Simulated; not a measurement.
Here is a calculation.

input.yaml

```yaml
crystal:
  lattice:
    - [0.0, 2.8699375197, 2.8699375197]
    - [2.8699375197, 0.0, 2.8699375197]
    - [2.8699375197, 2.8699375197, 0.0]
  atoms:
    - { symbol: Gd, position: [0.0, 0.0, 0.0], spin: 7.0 }
    - { symbol: P, position: [0.5, 0.5, 0.5] }
hamiltonian:
  xc: pbesol
  pseudopotentials: { kind: paw }
  hubbard: { sites: [{ species: Gd, l: f, u_eff: 3.0 }] }
magnetization:
  spin_polarized: true
kpoints:
  mp_grid: { grid: [6, 6, 6] }
scf:
  occupations: { method: fermi_dirac, width: 0.05 }
  n_extra_bands: 6
output:
  forces: true
  stress: true
  eigenvalues: true
  dos: { projected: false, de: 0.05, nscf_kmesh: { grid: [9, 9, 9] } }
```

Potentials or basis: built-in PAW.

The run is started by

```console
$ dft run input.yaml --threads 2 --pin off --max-ram 5632MiB --backend cpu --events-out ev --progress --plain --runs-dir out
```

Q: Predict the band gap on the k mesh.

A: None (metal or under the smearing width).

Q: Estimate the absolute moment.

A: 7.20 μB per cell.

Q: Predict the site moments.

A: Gd +6.99; P -0.09 μB.

Q: Estimate the pressure.

A: -3.4 GPa.

States per cell in windows of 1 eV (zero at the Fermi level; states under -8 eV left out):
| from (eV) | up | down |
| --- | --- | --- |
| -8.0 | 0.00 | 0.00 |
| -7.0 | 0.00 | 0.00 |
| -6.0 | 7.00 | 0.00 |
| -5.0 | 0.00 | 0.00 |
| -4.0 | 0.41 | 0.31 |
| -3.0 | 0.58 | 0.62 |
| -2.0 | 1.63 | 1.67 |
| -1.0 | 0.37 | 0.40 |
| 0.0 | 0.15 | 0.11 |
| 1.0 | 0.39 | 0.61 |
| 2.0 | 0.65 | 6.68 |
| 3.0 | 1.02 | 0.85 |
| 4.0 | 0.81 | 1.13 |
| 5.0 | 0.00 | 0.62 |
| 6.0 | 0.00 | 0.00 |
| 7.0 | 0.00 | 0.00 |

Caveat: the magnetic or orbital state may not be the lowest; spin-orbit coupling is left out, which moves the levels of the heavy elements; a cell with one magnetic atom can't hold antiferromagnetic order, which such compounds often take; the PAW data sets come from PBE, with cores solved anew for the run's functional, which leaves a small shift of forces and pressure. The state reached can hang on the start; a lower one may exist.

Time and hardware: the run behind this (2 atoms in its input) took 3 s of wall time on 2 threads of Arm Neoverse V2, with a peak memory of 0.36 GiB. The host was shared, and the program was a development build.
